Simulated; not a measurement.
Calculated coordination and 17O quadrupole coupling for Ta2Cd2O7

Cell: an entry of the Crystallography Open Database (COD), its atoms then relaxed with r2SCAN in this cell.

Space group Fd-3m:1 (No. 227); a = 10.3800 Å.

```
site  Wyckoff  site symmetry       x       y       z
  Ta      16d           .-3m  0.1250  0.1250  0.6250
  Cd      16c           .-3m  0.6250  0.6250  0.1250
  O9       8a           -43m  0.5000  0.5000  0.0000
 O11      48f           2.mm  0.1931  0.5000  0.0000
```

One atom of each set is listed; the run and its k-mesh use a cell of 22 atoms with edges of 7.34, 7.34, 7.34 Å.

The numbers come from a DFT calculation (r2SCAN, plane waves and PAW, scalar-relativistic, 500 eV cutoff, Γ-centred 4×4×4 k-points, Fermi–Dirac smearing 0.01 eV).

Q(17O) = -25.58 mb.

**Question.** Order the O environments from the weakest to the strongest quadrupole coupling.
A. O9: 4 Cd at 2.25 Å
B. O11: 2 Ta at 1.97 Å, angle 138°; also 2 Cd at 2.63 Å

**Answer.** A (0 MHz, η = –), B (0.353 MHz, η = 0.55).

O9 sits on a cubic site, where every gradient vanishes. At O11 V_zz stands upright on the plane of its two bonds (within 1°).

Without spin–orbit coupling the gradients at and beside Ta can be off by some per cent, at some sites by more.

The run behind this (22 atoms in its input) took 88 s (wall time) on 4 threads of Arm Neoverse N1, with a peak memory of 2 GiB. Launch command: `dft run input.yaml --threads 4 --pin off --max-ram 8192MiB --backend cpu --events-out ev --progress --plain --runs-dir out`. The host was shared with other jobs. The program was a development build.
